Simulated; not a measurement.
## Structures of Ca4Bi2O: which is lowest?

Plane-wave DFT with scalar-relativistic PAW potentials, cutoff 420 eV, Γ-centred meshes chosen by cell and gap, Gaussian smearing with energies taken to zero width. Every cell was relaxed (cell and atoms) in a run of its own, within the symmetry of its start. Functional: PBE.

Relaxed structures (starts from databases or built by putting these elements on another compound's sites):
A. I4/mmm, 7 atoms in the computed cell, a = 4.762 Å, c = 16.622 Å; sites (symmetry × multiplicity) Ca 4mm × 4 + mmm. × 4, Bi 4mm × 4, O 4/mmm × 2; start: database
B. P4/mmm, 7 atoms in the computed cell, a = 7.254 Å, c = 4.241 Å; sites (symmetry × multiplicity) Ca m.2m × 4, Bi mmm. × 2, O 4/mmm × 1; start: built

**Question.** Rank them by energy. Could pressure change the order?

**Answer.**
```csv
structure,group,E − E(lowest) (meV/atom),V (Å³/atom),gap on mesh (eV)
A,I4/mmm,0.0,26.92,0.82
B,P4/mmm,202,31.88,0.00
```

A is lowest, 202 meV/atom under B. The lowest is also the densest of these, so pressure wouldn't bring one of the others in at first order. Other structures may lie lower than all of these, and vibrations aren't counted.

Spin-orbit coupling is left out, which matters for the bands of heavy elements. For Tl, Pb and Bi spin-orbit coupling shifts energies too.

Time and hardware: of two timed runs behind this (PBE cell relaxation; inputs of 7 atoms), the shorter needed 33 s of wall time and the longer 1.8 min, on 1 to 2 threads of Intel Xeon 6975P-C (Granite Rapids) or virtual AMD Turin (Zen 5). The hosts were shared, and the program was a development build.
